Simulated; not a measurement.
NiPt:

```
Pt Ni
1.0
     2.70994    0.00000    0.00000
     0.00000    2.70994    0.00000
     0.00000    0.00000    3.57832
Pt Ni
1 1
Direct
  0.00000 0.00000 0.00000
  0.50000 0.50000 0.50000
```

The cell comes from a database or a generator and needn't be the stable form of this composition.

| Property | Result |
| --- | --- |
| Program | unnamed code |
| Task | single point |
| Functional | PBEsol |
| Potentials or basis | all-electron LAPW, scalar-relativistic |
| Cutoff | 291 eV (chosen from the basis error) |
| Basis error allowed | 0.001 eV/atom |
| k mesh | 10 × 10 × 8 |
| Occupations | fermi-dirac, width 0.05 eV |
| Spin | collinear spin, ferromagnetic start |
| Starting moments | [0.0, 1.0] μB |

On this cell: pressure -5.4 GPa; largest force under 0.003 eV/Å; net moment 1.10 μB per cell; site moments Pt +0.37; Ni +0.76 μB; band gap on the k mesh none (metal or under the smearing width).

The same run follows on a disturbed copy (atoms moved at random, drawn with an rms of 0.05 Å):

```xyz
2
Lattice="2.7099 0.0000 0.0000 0.0000 2.7099 0.0000 0.0000 0.0000 3.5783" Properties=species:S:1:pos:R:3 pbc="T T T"
Pt   -0.0156    0.0313    0.0355
Ni    1.3395    1.3297    1.8223
```

Question: What changes?

Answer: The energy (extrapolated to zero smearing) moves by +4.2 meV/atom; pressure -5.2 GPa; largest force 0.296 eV/Å; net moment 1.10 μB per cell; site moments Pt +0.37; Ni +0.76 μB; band gap on the k mesh none (metal or under the smearing width).

Forces on the atoms (eV/Å):
```
Pt   0.001 -0.296 -0.021
Ni  -0.001  0.296  0.021
```

Stress tensor (GPa, compression positive):
```
-5.35  0.00  0.00
 0.00 -5.51  0.02
 0.00  0.02 -4.65
```

Time and hardware: of two timed runs behind this (PBEsol single point; inputs of 2 atoms), the shorter needed 59 s of wall time and the longer 6.5 min, on 2 threads of Arm Neoverse V2. Launch command: `dft run input.yaml --threads 2 --pin off --max-ram 6144MiB --backend cpu --events-out ev --progress --plain --runs-dir out`. The hosts were shared, and the program was a development build.
